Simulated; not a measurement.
From band curvature to drive current

Plane-wave DFT, r2SCAN, scalar-relativistic PAW potentials, cutoff 500 eV, no spin-orbit coupling; no spin polarisation. Relaxed crystals whose conduction band edge is a single valley at Γ; masses by central differences along the Cartesian axes of the standard setting.

| crystal | gap (eV) | gap kind | m_x | m_y | m_z (mₑ) |
| --- | --- | --- | --- | --- | --- |
| HgTiO₃ (R-3c) | 1.83 | direct | 0.326 | 0.326 | 0.997 |
| ZnSe (F-43m) | 1.87 | direct | 0.124 | 0.124 | 0.124 |
| GaAs (F-43m) | 0.96 | direct | 0.052 | 0.052 | 0.052 |
| ZnO (P6_3mc) | 1.24 | direct | 0.191 | 0.191 | 0.189 |
| K₂Se (Fm-3m) | 2.55 | indirect | 0.338 | 0.338 | 0.338 |

Take a film 7 nm thick, normal along z, current along x, at 300 K. Work out the injection velocity, the density-of-states capacitance and the confinement shift.

For a non-degenerate gas v_T = √(2k_BT/πm_x) = 5.38×10⁶ cm/s ÷ √(m_x/mₑ); one valley with both spins has C_Q = e²√(m_x m_y)/πħ² = 66.9 μF/cm² × √(m_x m_y)/mₑ; hard walls lift the first subband by ħ²π²/(2m_z t²) = 376 meV nm² ÷ (t² m_z/mₑ).
| crystal | v_T (10⁷ cm/s) | C_Q (μF/cm²) | shift (meV) |
| --- | --- | --- | --- |
| HgTiO₃ (R-3c) | 0.94 | 21.8 | 8 |
| ZnSe (F-43m) | 1.53 | 8.3 | 62 |
| GaAs (F-43m) | 2.36 | 3.5 | 148 |
| ZnO (P6_3mc) | 1.23 | 12.8 | 41 |
| K₂Se (Fm-3m) | 0.93 | 22.6 | 23 |

With a gate oxide of 1 nm equivalent thickness (3.45 μF/cm²), which gives the most current per gate overdrive in the ballistic limit?

The gate capacitance is the series value C_G = 1/(1/C_ox + 1/C_Q), and the current goes as C_G v_T: GaAs (F-43m) 1.00, ZnSe (F-43m) 0.91, ZnO (P6_3mc) 0.82, HgTiO₃ (R-3c) 0.69, K₂Se (Fm-3m) 0.68 (relative). For an isotropic mass C_G v_T peaks where C_Q = C_ox, at about 0.05 mₑ. This measure doesn't part those within 10 % of the top value: GaAs (F-43m), ZnSe (F-43m). C_Q is the degenerate value and v_T the non-degenerate one; at high drain bias only forward-going states fill, which halves C_Q, while degeneracy raises the velocity, so values within about 10 % of each other aren't ranked. Scattering and the charge centroid are left out, and so are side valleys, which confinement lifts less and can make the lowest. Compounds of alkali metals are ruled out in practice, since their ions drift in the gate field. Where the shift is under 25 meV (HgTiO₃ (R-3c), K₂Se (Fm-3m)) higher subbands (the second lies three shifts above the first) fill in part at 300 K, so C_Q is larger than given. Semilocal functionals give gaps too small and so, as a rule, masses too light.

Cost: about 6.1 core-minutes for the runs cited, on Arm Neoverse V1, Intel Xeon Platinum 8488C (Sapphire Rapids), Intel Xeon Processor @ 2.70GHz (shared hosts).